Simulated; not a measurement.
## Be₂C: experiment and calculation

**What was measured.**

From a printed reference work, data compilation, for a bulk crystal of Be2C: lattice constant a 4.339 Å.

How close the calculation comes is told below.

Level of theory: DFT PBE, scalar-relativistic, plane waves, PAW.

Plane waves to 420 eV, a k mesh through Γ of 12×12×12 on the computed 3-atom cell and Gaussian smearing (0.02 eV); no spin polarisation.

Relaxed structure, symmetry kept:

```cif
data_structure
_symmetry_space_group_name_H-M 'Fm-3m'
_symmetry_Int_Tables_number 225
_cell_length_a 4.3285
_cell_length_b 4.3285
_cell_length_c 4.3285
_cell_angle_alpha 90.000
_cell_angle_beta 90.000
_cell_angle_gamma 90.000
_cell_volume 81.10
loop_
_atom_site_label
_atom_site_type_symbol
_atom_site_symmetry_multiplicity
_atom_site_Wyckoff_symbol
_atom_site_fract_x
_atom_site_fract_y
_atom_site_fract_z
_atom_site_occupancy
Be1 Be 8 c 0.25000 0.75000 0.75000 1
C1 C 4 a 0.00000 0.00000 0.00000 1
```

```
Space group                                                                                                                                 : Fm-3m (No. 225)
Volume per atom                                                                                                                             : 6.76 Å³
Formation energy from the elements' standard states (uncorrected)                                                                           : -0.233 eV/atom
Kohn–Sham band gap                                                                                                                          : 1.17 eV, indirect from Γ to X
Löwdin character of the top 1 eV of the valence band                                                                                        : C 2p 92 %, unprojected 7 %
Electron masses at the edge by Cartesian direction of the standard setting (m_e; degenerate bands sorted by energy; no spin-orbit coupling) : x: 0.69; y: 0.23; z: 0.23
Hole masses at the edge by Cartesian direction of the standard setting (m_e; degenerate bands sorted by energy; no spin-orbit coupling)     : x: 0.42, 0.26, 0.26; y: 0.42, 0.26, 0.26; z: 0.42, 0.26, 0.26
Bulk modulus                                                                                                                                : 202 GPa
Its pressure derivative                                                                                                                     : 3.5
Electronic dielectric constant xx, yy, zz of the standard setting (independent particles)                                                   : 7.2, 7.2, 7.2
```

A measured lattice constant a of Be2C is 4.339 Å (a printed reference work, data compilation); the calculated 4.328 Å misses it by -0.2 %. The calculation is for 0 K without zero-point motion.

Run times: 14 of the runs behind this (inputs of 2 to 4 atoms) took 0.54 to 18 s of wall time each (median 0.93 s), on 1 to 4 threads of Arm Neoverse V1 or Intel Xeon 6975P-C (Granite Rapids), where recorded. Of these: PBE single point (8 runs), 0.54 to 18 s each on one thread; PBE cell relaxation, 1.6 s on 4 threads. Launch command of the longest: `dft run input.yaml --threads 1 --pin off --max-ram 2560MiB --backend cpu --events-out ev --progress --plain --runs-dir out`. This isn't a like-for-like benchmark. Some hosts were shared, so the times are rough. The program was a development build.
